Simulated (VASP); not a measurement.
Runs of VASP 6.6.1 on CsO2. The structure is tetragonal, space group I4/mmm (No. 139). The conventional cell has a = 4.459 Å, b = 4.459 Å, c = 7.382 Å, α = 90.00°, β = 90.00°, γ = 90.00°. Around Cs (site symmetry 4/mmm) lie 10 O at 3.02 to 3.22 Å. Around O (site symmetry 4mm) lie 1 O at 1.34 Å. 

| task | cell | k mesh | cutoff (eV) | gap on the mesh (eV) | pressure (GPa) | largest force (eV/Å) |
| --- | --- | --- | --- | --- | --- | --- |
| single point | I4/mmm, 24.46 Å³/atom | 6 × 6 × 6 | 520 | none | 0.3 | (a) |
| single point | I4/mmm, 24.55 Å³/atom | 6 × 6 × 6 | 520 | none | 8.6 | 10.72 |
| single point | I4/mmm, 24.41 Å³/atom | 14 × 14 × 14 | 520 | none | 0.4 | (b) |
| relaxation of cell and atoms | relaxed | 6 × 6 × 6 | 600 | none | -0.2 | 0.04 |

Alike in all rows: level PBE; potentials or basis VASP PAW PBE potentials, release 64 (Cs_sv, O); no spin polarisation; smearing gaussian 0.1 eV.

**Question.** Estimate the missing entries.

**Answer.** (a) 0.44; (b) 0.41.

Caveats: an odd number of electrons without spin polarisation forces a metal; a magnetic or distorted state may lie lower; the standard files for N, O and F lose accuracy on very short bonds (some runs).

A k mesh can miss the band edges, and the runs leave out spin-orbit coupling on Cs.

A gap of «none» marks a metal or a gap under the smearing width.

Wall-clock times with 3 atoms in the input: PBE single point (3 runs), 21 s to 2.7 min each; PBE cell relaxation, 3.5 min. They ran on one MPI rank of Intel Xeon Platinum 8488C (Sapphire Rapids). Launch command: `mpirun -np 1 vasp_std > vasp.out`. This isn't a like-for-like benchmark. The hosts were shared with other jobs.
